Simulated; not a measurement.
The system is ZnGeAs2.

```
CELL_PARAMETERS angstrom
4.04554 0.00000 0.00000
0.00000 4.04554 0.00000
0.00000 0.00000 5.75165
ATOMIC_POSITIONS crystal
As 0.00000 0.50000 0.24250
As 0.50000 0.00000 0.75750
Ge 0.00000 0.00000 0.50000
Zn 0.50000 0.50000 0.00000
```

Measurements of this composition are mostly on another form, of space group No. 122.

- Program: an electronic-structure code
- Task: relaxation of cell and atoms
- Functional: r2SCAN
- Potentials or basis: built-in PAW
- Cutoff: 500 eV (not typed: the program's choice for these potentials)
- k mesh: 7 × 7 × 5
- Occupations: fermi-dirac, width 0.05 eV
- Spin: no spin polarisation

At the start: volume 23.53 Å³/atom.

**Question.** Where does the relaxation end?

**Answer.** It ends after 5 steps and the volume is 22.53 Å³/atom (-4.3 %); space group P-4m2 (No. 115, to 0.05 Å).

The path:
| step | energy change (eV) | largest force (eV/Å) | volume (Å³) |
| --- | --- | --- | --- |
| 1 | 0.0000 | 0.0860 | 94.13 |
| 2 | -0.0364 | 0.0876 | 90.49 |
| 3 | -0.0371 | 0.0562 | 89.99 |
| 4 | -0.0375 | 0.0017 | 90.10 |
| 5 | -0.0368 | 0.0016 | 90.10 |

Final structure:
```
As Ge Zn
1.0
     3.98259    0.00000    0.00000
     0.00000    3.98259    0.00000
     0.00000    0.00000    5.68086
As Ge Zn
2 1 1
Cartesian
  0.0000 1.9913 1.3836
  1.9913 0.0000 4.2973
  0.0000 0.0000 2.8404
  1.9913 1.9913 0.0000
```

Caveat: the plane-wave basis is chosen anew once the cell has moved, so the energies of steps on either side of that aren't comparable; the PAW data sets come from PBE, with cores solved anew for the run's functional, which leaves a small shift of forces and pressure.

Run time: the r2SCAN cell relaxation behind this (4 atoms in its input) needed 69 s (wall time) on 2 threads of Arm Neoverse V2, with a peak memory of 0.59 GiB. Launch command: `dft run input.yaml --threads 2 --pin off --max-ram 5632MiB --backend cpu --events-out ev --progress --plain --runs-dir out`. The host was shared, so the time is rough. The program was a development build.
